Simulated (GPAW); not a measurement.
Input of a GPAW 26.7.0 run:

run.py

```python
from ase import Atoms
from ase.eos import EquationOfState
from ase.io import Trajectory
from ase.units import GPa
from gpaw import GPAW, PW

atoms = Atoms(['Cr', 'N'],
              cell=[[0.0, 2.19985822, 2.19985822],
                    [2.19985822, 0.0, 2.19985822],
                    [2.19985822, 2.19985822, 0.0]],
              scaled_positions=[[0.75, 0.75, 0.75],
                                [0.0, 0.0, 0.0]],
              pbc=True)
atoms.set_initial_magnetic_moments([3.0, 0.0])

traj = Trajectory('eos.traj', 'w')
volumes, energies = [], []
for x in [0.94, 0.96, 0.98, 1.0, 1.02, 1.04, 1.06]:
    a = atoms.copy()
    a.set_cell(atoms.cell * x**(1 / 3), scale_atoms=True)
    calc = GPAW(mode=PW(800),
                xc='MGGA_X_R2SCAN+MGGA_C_R2SCAN',
                kpts={'size': (10, 10, 10), 'gamma': True},
                occupations={'name': 'fermi-dirac', 'width': 0.05},
                nbands=15,
                convergence={'density': 1e-05, 'energy': 1e-05},
                maxiter=150,
                txt=f'eos-{x:.2f}.txt')
    a.calc = calc
    energies.append(a.get_potential_energy(force_consistent=True))
    volumes.append(a.get_volume())
    p = -a.get_stress()[:3].mean() / GPa
    calc.write(f'eos-{x:.2f}.gpw')
    traj.write(a)
    print(f'{x:.2f} {volumes[-1]:10.4f} A^3 {energies[-1]:14.6f} eV {p:9.3f} GPa', flush=True)

v0, e0, B = EquationOfState(volumes, energies, eos='birchmurnaghan').fit()
print(f'V0 = {v0:.4f} A^3, E0 = {e0:.6f} eV, B0 = {B / GPa:.2f} GPa')
```

Potentials or basis: GPAW PAW data sets (gpaw-data 1.2.1), pw.

The run is started by

```sh
$ OMP_NUM_THREADS=1 python run.py
```

(1) Estimate the equilibrium volume.

(2) Predict the bulk modulus.

## Answers

(1) 10.72 Å³/atom (rough: see the caveat).

(2) 221 GPa (rough).

Caveat: the PAW data sets were made with another functional, which shifts forces and pressure a little.

The r2SCAN equation of state behind this (2 atoms in its input) took 14 min of wall time on one thread of Arm Neoverse V2. The host was shared, so the time is rough.
